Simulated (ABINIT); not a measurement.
# YN in ABINIT: the effect of functional

The system is YN.

```
CELL_PARAMETERS angstrom
0.00000 2.64799 2.64799
2.64799 0.00000 2.64799
2.64799 2.64799 0.00000
ATOMIC_POSITIONS crystal
Y 0.00000 0.00000 0.00000
N 0.25000 0.25000 0.25000
```

The cell comes from a database or a generator and needn't be the stable form of this composition.

Alike in all runs:

* Program: ABINIT 10.8.3 (patched build)
* Task: band structure
* k mesh: 9 × 9 × 9
* Occupations: fermi-dirac, width 0.05 eV
* Spin: no spin polarisation

One run gave: gap on the mesh 2.46 eV. Which functional did it use?
A. LDA
B. r2SCAN
C. PBEsol
D. TB-mBJ

B.

```csv
functional,potentials or basis,cutoff,gap on the mesh (eV)
LDA,JTH PAW LDA v2.0,707 eV,2.01
PBEsol,JTH PAW PBE v2.0,707 eV,2.00
r2SCAN,JTH PAW PBE v2.0,844 eV,2.46
TB-mBJ,JTH PAW LDA v2.0,844 eV,3.53
```

Caveats: the constant c of TB-mBJ comes from the pseudo density here, which moves gaps by up to 0.3 eV between sets of potentials (some runs).

A k mesh can miss the band edges.

Wall time of the runs with 2 atoms in the input: LDA band structure, 31 s; PBEsol band structure, 34 s; r2SCAN band structure, 2 min; TB-mBJ band structure, 4 min. They ran on one thread of AMD EPYC 9R45 (Zen 5). Each time covers all that its run computed. The hosts were shared, so the times are rough.
